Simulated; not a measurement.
TiC (Fm-3m), one atom moved along a line

Theory: DFT PBE, scalar-relativistic, plane waves, PAW. Cutoff 420 eV, Γ-centred 14×14×14 k-points, Gaussian smearing of 0.15 eV. No spin polarisation. Energies are free energies at this smearing, counted from the undisturbed cell; pressure is positive in compression.

Reference structure (relaxed at this level):

```
Ti C
1.0
     4.33292    0.00000    0.00000
     0.00000   -4.33292    0.00000
     0.00000    0.00000   -4.33292
Ti C
4 4
Cartesian
  0.0000 0.0000 0.0000
  2.1665 -2.1665 0.0000
  2.1665 0.0000 -2.1665
  0.0000 -2.1665 -2.1665
  2.1665 0.0000 0.0000
  0.0000 -2.1665 0.0000
  0.0000 0.0000 -2.1665
  2.1665 -2.1665 -2.1665
```

Atom 5 (C) is moved by x along the Cartesian unit vector (0.000, 0.000, 1.000); the cell and all other atoms stay fixed. The cell is metallic on the mesh throughout.

```
  x (Å)  ΔE (meV/cell)
-0.2000          251.3
-0.1200           87.7
-0.0400            9.6
 0.0000            0.0
 0.0800           38.6
 0.1600          158.1
```

Q: Predict the pressure (GPa) at each point.

A:
```csv
x (Å),pressure (GPa)
-0.2000,1.2
-0.1200,0.4
-0.0400,0.1
0.0000,0.0
0.0800,0.2
0.1600,0.8
```

Cost: 6 runs of about 3 core-minutes in all, on Intel Xeon 6975P-C (Granite Rapids) (shared hosts).